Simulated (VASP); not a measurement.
# TiRu (Pm-3m) in VASP: further runs

One crystal, TiRu, is run at these levels: PBE, r2SCAN; tasks: single point, relaxation of cell and atoms.

Program: VASP 6.6.1. These are calculated values, not measurements. Logs are shortened: lines on timing, memory, paths and dates and some standing lists are left out, and cuts for length are marked.

### Step 1. Starting point

The structure is cubic, space group Pm-3m (No. 221). The conventional cell has a = 3.081 Å, b = 3.081 Å, c = 3.081 Å, α = 90.00°, β = 90.00°, γ = 90.00°. Ti (site symmetry m-3m) is surrounded by 8 Ru at 2.67 Å. Ru (site symmetry m-3m) has 8 Ti at 2.67 Å as nearest neighbours.

### Step 2. Single point, PBE

Contents of INCAR:

```
PREC = Accurate ; ENCUT = 520
EDIFF = 1E-6 ; ISMEAR = -1
SIGMA = 0.02 ; LREAL = F
LASPH = T ; NELM = 60
ALGO = Normal ; ISIF = 2
LWAVE = F ; LCHARG = F
GGA = PE ; NBANDS = 20
```

Contents of KPOINTS:

```
regular mesh
0
Gamma
  8 8 8
```

Contents of POSCAR:

```
TiRu
1.0
    3.0813388960      0.0000000000      0.0000000000
    0.0000000000      3.0813388960      0.0000000000
    0.0000000000      0.0000000000      3.0813388960
Ti Ru
1 1
Direct
    0.5000000000      0.5000000000      0.5000000000
    0.0000000000      0.0000000000      0.0000000000
```

Potentials or basis: VASP PAW PBE potentials, release 64 (Ti_sv, Ru_pv).

Command:

```
$ cat potpaw_PBE.64/Ti_sv/POTCAR potpaw_PBE.64/Ru_pv/POTCAR > POTCAR
$ mpirun -np 1 vasp_std > vasp.out
```

OUTCAR:

```text
PREC = Accurate
   ENCUT = 520
   EDIFF = 1E-6
   ISMEAR = -1
   LREAL = F
   LASPH = T
   NELM = 60
   ISIF = 2
   GGA = PE

 ion  position               nearest neighbor table
   1  0.500  0.500  0.500-   2 2.67   2 2.67   2 2.67   2 2.67   2 2.67   2 2.67   2 2.67   2 2.67

   2  0.000  0.000  0.000-   1 2.67   1 2.67   1 2.67   1 2.67   1 2.67   1 2.67   1 2.67   1 2.67

  LATTYP: Found a simple cubic cell.
 ALAT       =     3.0813388960

  Lattice vectors:

 A1 = (   3.0813388960,   0.0000000000,   0.0000000000)
 A2 = (   0.0000000000,   3.0813388960,   0.0000000000)
 A3 = (   0.0000000000,   0.0000000000,   3.0813388960)

Analysis of symmetry for initial positions (statically):
=====================================================================
 Subroutine PRICEL returns:
 Original cell was already a primitive cell.

 Routine SETGRP: Setting up the symmetry group for a
 simple cubic supercell.

 Subroutine GETGRP returns: Found 48 space group operations
 (whereof 48 operations were pure point group operations)
 out of a pool of 48 trial point group operations.

The static configuration has the point symmetry O_h .

Analysis of symmetry for dynamics (positions and initial velocities):
=====================================================================
 Subroutine PRICEL returns:
 Original cell was already a primitive cell.

 Routine SETGRP: Setting up the symmetry group for a
 simple cubic supercell.

 Subroutine GETGRP returns: Found 48 space group operations
 (whereof 48 operations were pure point group operations)
 out of a pool of 48 trial point group operations.

The dynamic configuration has the point symmetry O_h .

 Subroutine INISYM returns: Found 48 space group operations
 (whereof 48 operations are pure point group operations),
 and found     1 'primitive' translations

----------------------------------------------------------------------------------------

                                     Primitive cell

  volume of cell :      29.2562

  direct lattice vectors                    reciprocal lattice vectors
     3.081338896  0.000000000  0.000000000     0.324534248  0.000000000  0.000000000
     0.000000000  3.081338896  0.000000000     0.000000000  0.324534248  0.000000000
     0.000000000  0.000000000  3.081338896     0.000000000  0.000000000  0.324534248

  length of vectors
     3.081338896  3.081338896  3.081338896     0.324534248  0.324534248  0.324534248

  position of ions in fractional coordinates (direct lattice)
     0.500000000  0.500000000  0.500000000
     0.000000000  0.000000000  0.000000000

  ion indices of the primitive-cell ions
   primitive index   ion index
                 1           1
                 2           2

----------------------------------------------------------------------------------------

 KPOINTS: regular mesh

Automatic generation of k-mesh.
 Grid dimensions read from file:
 generate k-points for:    8    8    8

 Generating k-lattice:

  Cartesian coordinates                     Fractional coordinates (reciprocal lattice)
     0.040566781  0.000000000  0.000000000     0.125000000  0.000000000  0.000000000
     0.000000000  0.040566781  0.000000000     0.000000000  0.125000000  0.000000000
     0.000000000  0.000000000  0.040566781     0.000000000  0.000000000  0.125000000

  Length of vectors
     0.040566781  0.040566781  0.040566781

  Shift w.r.t. Gamma in fractional coordinates (k-lattice)
     0.000000000  0.000000000  0.000000000

 Subroutine IBZKPT returns following result:
 ===========================================

 Found     35 irreducible k-points:

 Following reciprocal coordinates:
            Coordinates               Weight
  0.000000  0.000000  0.000000      1.000000
  0.125000  0.000000  0.000000      6.000000
  0.250000  0.000000  0.000000      6.000000
  0.375000  0.000000  0.000000      6.000000
  0.500000  0.000000  0.000000      3.000000
  0.125000  0.125000  0.000000     12.000000
[... 16 lines left out ...]
  0.375000  0.375000  0.125000     24.000000
  0.500000  0.375000  0.125000     24.000000
 [... further k-points ...]
   k-points           NKPTS =     35   k-points in BZ     NKDIM =     35   number of bands    NBANDS=     20
   number of dos      NEDOS =    301   number of ions     NIONS =      2
   total plane-waves  NPLWV =  13824
   dimension x,y,z NGX =    24 NGY =   24 NGZ =   24
   dimension x,y,z NGXF=    48 NGYF=   48 NGZF=   48
   ions per type =               1   1
   NGX,Y,Z   is equivalent  to a cutoff of  12.95, 12.95, 12.95 a.u.
   NGXF,Y,Z  is equivalent  to a cutoff of  25.90, 25.90, 25.90 a.u.
 SYSTEM =  unknown system
   PREC   = accura    normal or accurate (medium, high low for compatibility)
   ISTART =      0    job   : 0-new  1-cont  2-samecut
   ICHARG =      2    charge: 1-file 2-atom 10-const
   ISPIN  =      1    spin polarized calculation?
   LNONCOLLINEAR =      F non collinear calculations
[... 73 lines left out ...]
  band No.  band energies     occupation
      1     -46.1666      2.00000
      2     -31.6348      2.00000
      3     -31.6130      2.00000
      4     -31.6130      2.00000
      5     -22.3209      2.00000
      6     -22.2860      2.00000
[... 12 lines left out ...]
     19      19.2135      0.00000
     20      21.1901      0.00000

 k-point     3 :       0.2500    0.0000    0.0000
  band No.  band energies     occupation
      1     -46.1606      2.00000
      2     -31.6802      2.00000
      3     -31.6062      2.00000
      4     -31.6062      2.00000
      5     -22.4052      2.00000
      6     -22.2869      2.00000
[... 12 lines left out ...]
     19      17.0702      0.00000
     20      21.9137      0.00000

 k-point     4 :       0.3750    0.0000    0.0000
  band No.  band energies     occupation
      1     -46.1545      2.00000
      2     -31.7254      2.00000
      3     -31.5995      2.00000
      4     -31.5995      2.00000
      5     -22.4885      2.00000
      6     -22.2877      2.00000
[... 12 lines left out ...]
     19      15.2268      0.00000
     20      21.9136      0.00000

 k-point     5 :       0.5000    0.0000    0.0000
  band No.  band energies     occupation
      1     -46.1520      2.00000
      2     -31.7439      2.00000
      3     -31.5966      2.00000
      4     -31.5966      2.00000
      5     -22.5228      2.00000
      6     -22.2881      2.00000
[... 12 lines left out ...]
     19      14.5900      0.00000
     20      21.9136      0.00000

 k-point     6 :       0.1250    0.1250    0.0000
  band No.  band energies     occupation
      1     -46.1640      2.00000
      2     -31.6360      2.00000
      3     -31.6292      2.00000
      4     -31.6104      2.00000
      5     -22.3278      2.00000
      6     -22.3116      2.00000
[... 12 lines left out ...]
     19      19.6231      0.00000
     20      20.3905      0.00000

 k-point     7 :       0.2500    0.1250    0.0000
  band No.  band energies     occupation
      1     -46.1576      2.00000
      2     -31.6800      2.00000
      3     -31.6269      2.00000
      4     -31.6039      2.00000
      5     -22.4020      2.00000
      6     -22.3154      2.00000
[... 12 lines left out ...]
     19      17.5919      0.00000
     20      21.8895      0.00000
[... 277 lines left out ...]
 k-point    20 :       0.2500    0.2500    0.1250
  band No.  band energies     occupation
      1     -46.1474      2.00000
      2     -31.6812      2.00000
      3     -31.6708      2.00000
      4     -31.6197      2.00000
      5     -22.3989      2.00000
      6     -22.3745      2.00000
[... 12 lines left out ...]
     19      18.5367      0.00000
     20      20.6295      0.00000

 k-point    21 :       0.3750    0.2500    0.1250
  band No.  band energies     occupation
      1     -46.1402      2.00000
      2     -31.7267      2.00000
      3     -31.6733      2.00000
      4     -31.6142      2.00000
      5     -22.4582      2.00000
      6     -22.3765      2.00000
[... 12 lines left out ...]
     19      16.6628      0.00000
     20      21.6042      0.00000

 k-point    22 :       0.5000    0.2500    0.1250
  band No.  band energies     occupation
      1     -46.1372      2.00000
      2     -31.7472      2.00000
      3     -31.6726      2.00000
      4     -31.6119      2.00000
      5     -22.4863      2.00000
      6     -22.3739      2.00000
[... 12 lines left out ...]
     19      15.1148      0.00000
     20      21.9119      0.00000

 k-point    23 :       0.3750    0.3750    0.1250
  band No.  band energies     occupation
      1     -46.1324      2.00000
      2     -31.7293      2.00000
      3     -31.7241      2.00000
      4     -31.6088      2.00000
      5     -22.4475      2.00000
      6     -22.4354      2.00000
[... 12 lines left out ...]
     19      16.4399      0.00000
     20      20.6641      0.00000

 k-point    24 :       0.5000    0.3750    0.1250
  band No.  band energies     occupation
      1     -46.1292      2.00000
      2     -31.7486      2.00000
      3     -31.7269      2.00000
      4     -31.6065      2.00000
      5     -22.4677      2.00000
      6     -22.4350      2.00000
[... 12 lines left out ...]
     19      15.4668      0.00000
     20      20.9407      0.00000

 [... further k-points ...]
[... 5 lines left out ...]
  --------------------------------------------------------------------------------------
  -------------------------------------------------------------------------------------
  Total       -0.0282533     -0.0282533     -0.0282533      0.0000000      0.0000000     -0.0000000
  in kB       -1.5472556     -1.5472556     -1.5472556      0.0000000      0.0000000     -0.0000000
  external PRESSURE =      -1.5472556 kB  Pullay stress =       0.0000000 kB

 VOLUME and BASIS-vectors are now :
 -----------------------------------------------------------------------------
  energy-cutoff  :      520.00
  volume of cell :       29.26
      direct lattice vectors                 reciprocal lattice vectors
     3.081338896  0.000000000  0.000000000     0.324534248  0.000000000  0.000000000
     0.000000000  3.081338896  0.000000000     0.000000000  0.324534248  0.000000000
     0.000000000  0.000000000  3.081338896     0.000000000  0.000000000  0.324534248

 POSITION                                       TOTAL-FORCE (eV/Angst)
 -----------------------------------------------------------------------------------
      1.54067      1.54067      1.54067         0.000000      0.000000      0.000000
      0.00000      0.00000      0.00000         0.000000      0.000000      0.000000
 -----------------------------------------------------------------------------------
    total drift:                                0.000000      0.000000     -0.000000

  FREE ENERGIE OF THE ION-ELECTRON SYSTEM (eV)
  ---------------------------------------------------
  free  energy   TOTEN  =       -18.5652880165 eV

  energy  without entropy=      -18.5636749041  energy(sigma->0) =      -18.56448146
```

It took 24 s on 1 thread of Intel Xeon Platinum 8488C (Sapphire Rapids), shared host; peak memory 0.15 GiB.

What came out:

```yaml
Free_energy: -18.5653 eV
Pressure: -0.2 GPa
Band_gap_on_the_k_mesh: none (metal or under the smearing width)
```

### Step 3. Relaxation of cell and atoms, PBE

This run uses another cell than the first one, of 14.42 Å³/atom, 0.986 times its volume.

Contents of INCAR:

```
PREC = Accurate ; ENCUT = 600
EDIFF = 1E-7 ; ISMEAR = -1
SIGMA = 0.02 ; LREAL = False
LASPH = True ; NELM = 60
ALGO = Normal ; ISIF = 3
LWAVE = False ; LCHARG = False
GGA = PE ; IBRION = 2
NSW = 80 ; EDIFFG = -0.005
```

Contents of KPOINTS:

```
Automatic mesh
0
Gamma
  8 8 8
```

Contents of POSCAR:

```
TiRu
1.0
    3.0670000000      0.0000000000      0.0000000000
    0.0000000000      3.0670000000      0.0000000000
    0.0000000000      0.0000000000      3.0670000000
Ti Ru
1 1
Direct
    0.5000000000      0.5000000000      0.5000000000
    0.0000000000      0.0000000000      0.0000000000
```

Potentials or basis: VASP PAW PBE potentials, release 64 (Ti_sv, Ru_pv).

Command:

```
$ cat potpaw_PBE.64/Ti_sv/POTCAR potpaw_PBE.64/Ru_pv/POTCAR > POTCAR
$ mpirun -np 1 vasp_std > vasp.out
```

It took 47 s on 1 thread of Intel Xeon Platinum 8488C (Sapphire Rapids), shared host; peak memory 0.18 GiB.

Results (log left out):

```
Free energy                            : -18.5649 eV
Relaxed volume                         : 14.62 Å³/atom
Relaxed cell                           : a = 3.080 Å, b = 3.080 Å, c = 3.080 Å, α = 90.00°, β = 90.00°, γ = 90.00°
Space group after relaxing (to 0.05 Å) : Pm-3m (No. 221)
Energy gained by relaxing              : 1.7 meV/atom
Ionic steps                            : 3
Pressure after relaxing                : 0.0 GPa
Band gap on the k mesh                 : none (metal or under the smearing width)
```

The path:
```
step  energy change (eV)  largest force (eV/Å)  pressure (GPa)  volume (Å³)
   1              0.0000                0.0000            2.88        28.85
   2              0.0079                0.0000           -4.94        29.95
   3             -0.0034                0.0000           -0.02        29.23
```

Final structure:
```yaml
crystal:
  lattice:
    - [3.08049, 0.00000, 0.00000]
    - [0.00000, 3.08049, 0.00000]
    - [0.00000, 0.00000, 3.08049]
  atoms:
    - { symbol: Ti, position: [0.50000, 0.50000, 0.50000] }
    - { symbol: Ru, position: [0.00000, 0.00000, 0.00000] }
```

Levels at points of the mesh, in eV from the Fermi level:
```csv
k point,band 11,band 12,band 13,band 14,band 15,band 16
"(0.00, 0.00, 0.00)",-1.55,-1.55,-1.55,1.42,1.42,3.09
"(0.50, 0.00, 0.00)",-1.80,-1.80,-0.95,-0.63,0.57,0.57
"(0.50, 0.50, 0.00)",-3.10,0.39,0.84,1.20,1.20,1.76
"(0.50, 0.50, 0.50)",-1.48,-1.48,-1.48,0.47,0.47,2.78
```

### Step 4. Single point, r2SCAN

This run uses another cell than the first one, of 14.41 Å³/atom, 0.985 times its volume.

Contents of POSCAR:

```
TiRu
1.0
    3.0658035373      0.0000000000      0.0000000000
    0.0000000000      3.0658035373      0.0000000000
    0.0000000000      0.0000000000      3.0658035373
Ti Ru
1 1
Direct
    0.5000000000      0.5000000000      0.5000000000
    0.0000000000      0.0000000000      0.0000000000
```

Contents of INCAR.step1:

```
PREC     = Accurate       # precision mode
ENCUT    = 520            # plane-wave cutoff, eV
ISMEAR   = -1             # smearing method
SIGMA    = 0.02           # smearing width, eV
LREAL    = False          # projectors in reciprocal space
LASPH    = True           # aspherical terms in the spheres
NELM     = 100            # most SCF steps
NBANDS   = 20             # bands
GGA      = PE             # functional
ALGO     = Normal         # electronic algorithm
EDIFF    = 1E-4           # SCF threshold, eV
LWAVE    = True           # write WAVECAR
LCHARG   = False          # write CHGCAR
```

Contents of INCAR.step2:

```
PREC     = Accurate       # precision mode
ENCUT    = 520            # plane-wave cutoff, eV
EDIFF    = 1E-6           # SCF threshold, eV
ISMEAR   = -1             # smearing method
SIGMA    = 0.02           # smearing width, eV
LREAL    = False          # projectors in reciprocal space
LASPH    = True           # aspherical terms in the spheres
NELM     = 100            # most SCF steps
ALGO     = Normal         # electronic algorithm
ISIF     = 2              # what is computed and relaxed
LWAVE    = False          # write WAVECAR
LCHARG   = False          # write CHGCAR
METAGGA  = R2SCAN         # meta-GGA
LMIXTAU  = True         
NBANDS   = 20             # bands
ISTART   = 1
```

Contents of KPOINTS:

```
regular mesh
0
Gamma
  8 8 8
```

Command:

```
$ cat potpaw_PBE.64/Ti_sv/POTCAR potpaw_PBE.64/Ru_pv/POTCAR > POTCAR
$ cp INCAR.step1 INCAR
$ mpirun -np 1 vasp_std > vasp.out
$ cp INCAR.step2 INCAR
$ mpirun -np 1 vasp_std > vasp.out
```

It took 48 s on 1 thread of Intel Xeon Platinum 8488C (Sapphire Rapids), shared host; peak memory 0.15 GiB.

The run converged. Its results:

| Property | Result |
| --- | --- |
| Free energy | -40.0734 eV |
| Pressure | 1.0 GPa |
| Band gap on the k mesh | none (metal or under the smearing width) |

Levels at points of the mesh, in eV from the Fermi level:
```tsv
k point	band 11	band 12	band 13	band 14	band 15	band 16
(0.00, 0.00, 0.00)	-1.76	-1.76	-1.76	1.58	1.58	3.22
(0.50, 0.00, 0.00)	-2.08	-2.08	-1.00	-0.81	0.58	0.58
(0.50, 0.50, 0.00)	-3.42	0.48	0.93	1.06	1.06	1.90
(0.50, 0.50, 0.50)	-1.65	-1.65	-1.65	0.57	0.57	3.02
```

Caveat: the PAW data sets were made with another functional, which shifts forces and pressure a little.

### Step 5. Relaxation of cell and atoms, r2SCAN

Contents of POSCAR:

```
TiRu
1.0
    3.0813388960      0.0000000000      0.0000000000
    0.0000000000      3.0813388960      0.0000000000
    0.0000000000      0.0000000000      3.0813388960
Ti Ru
1 1
Direct
    0.5000000000      0.5000000000      0.5000000000
    0.0000000000      0.0000000000      0.0000000000
```

Contents of INCAR.step1:

```
SYSTEM = TiRu
  ALGO = Normal
  EDIFF = 1E-4
  ENCUT = 600
  GGA = PE
  ISMEAR = -1
  LASPH = .True.
  LCHARG = .False.
  LREAL = .False.
  LWAVE = .True.
  NELM = 100
  PREC = Accurate
  SIGMA = 0.02
```

Contents of INCAR.step2:

```
SYSTEM = TiRu
  ALGO = Normal
  EDIFF = 1E-6
  EDIFFG = -0.005
  ENCUT = 600
  IBRION = 2
  ISIF = 3
  ISMEAR = -1
  ISTART = 1
  LASPH = .True.
  LCHARG = .False.
  LMIXTAU = .True.
  LREAL = .False.
  LWAVE = .False.
  METAGGA = R2SCAN
  NELM = 100
  NSW = 80
  PREC = Accurate
  SIGMA = 0.02
```

Contents of KPOINTS:

```
k-points
0
Gamma
  8 8 8
  0 0 0
```

Command:

```
$ cat potpaw_PBE.64/Ti_sv/POTCAR potpaw_PBE.64/Ru_pv/POTCAR > POTCAR
$ cp INCAR.step1 INCAR
$ mpirun -np 1 vasp_std > vasp.out
$ cp INCAR.step2 INCAR
$ mpirun -np 1 vasp_std > vasp.out
```

It took 2.6 min on 1 thread of Intel Xeon Platinum 8488C (Sapphire Rapids), shared host; peak memory 0.19 GiB.

The run converged. Its results:

* Free energy: -40.0726 eV
* Relaxed volume: 14.47 Å³/atom
* Relaxed cell: a = 3.070 Å, b = 3.070 Å, c = 3.070 Å, α = 90.00°, β = 90.00°, γ = 90.00°
* Space group after relaxing (to 0.05 Å): Pm-3m (No. 221)
* Energy gained by relaxing: 1.2 meV/atom
* Ionic steps: 3
* Pressure after relaxing: 0.0 GPa
* Band gap on the k mesh: none (metal or under the smearing width)

Step by step:
| step | energy change (eV) | largest force (eV/Å) | pressure (GPa) | volume (Å³) |
| --- | --- | --- | --- | --- |
| 1 | 0.0000 | 0.0000 | -2.54 | 29.26 |
| 2 | 0.0087 | 0.0000 | 5.58 | 28.29 |
| 3 | -0.0025 | 0.0000 | 0.02 | 28.94 |

Final structure:
```
Ti Ru
1.0
     3.07030    0.00000    0.00000
     0.00000    3.07030    0.00000
     0.00000    0.00000    3.07030
Ti Ru
1 1
Direct
  0.50000 0.50000 0.50000
  0.00000 0.00000 0.00000
```

Levels at points of the mesh, in eV from the Fermi level:
```
           k point  band 9  band 10  band 11  band 12  band 13  band 14  band 15  band 16  band 17
(0.00, 0.00, 0.00)   -5.27    -5.27    -1.75    -1.75    -1.75     1.57     1.57     3.20     3.20
(0.50, 0.00, 0.00)   -3.64    -3.46    -2.07    -2.07    -0.99    -0.82     0.58     0.58     1.86
(0.50, 0.50, 0.00)   -5.13    -3.41    -3.41     0.47     0.92     1.05     1.05     1.89     2.92
(0.50, 0.50, 0.50)   -3.89    -3.89    -1.64    -1.64    -1.64     0.56     0.56     3.00     3.00
```

Caveat: the PAW data sets were made with another functional, which shifts forces and pressure a little.

### Step 6. The runs side by side

| task | level | cell | cutoff (eV) | gap on the mesh (eV) | pressure (GPa) | relaxed volume (Å³/atom) |
| --- | --- | --- | --- | --- | --- | --- |
| single point | PBE | Pm-3m, 14.63 Å³/atom | 520 | none | -0.2 | - |
| relaxation of cell and atoms | PBE | relaxed | 600 | none | 0.0 | 14.62 |
| single point | r2SCAN | Pm-3m, 14.41 Å³/atom | 520 | none | 1.0 | - |
| relaxation of cell and atoms | r2SCAN | relaxed | 600 | none | 0.0 | 14.47 |

Alike in all rows: potentials or basis VASP PAW PBE potentials, release 64 (Ti_sv, Ru_pv); no spin polarisation; k mesh 8 × 8 × 8; smearing fermi-dirac 0.02 eV.

Caveats: the PAW data sets were made with another functional, which shifts forces and pressure a little (some runs).

Total energies depend on the potentials used, so only differences within one code and one set of settings carry meaning.
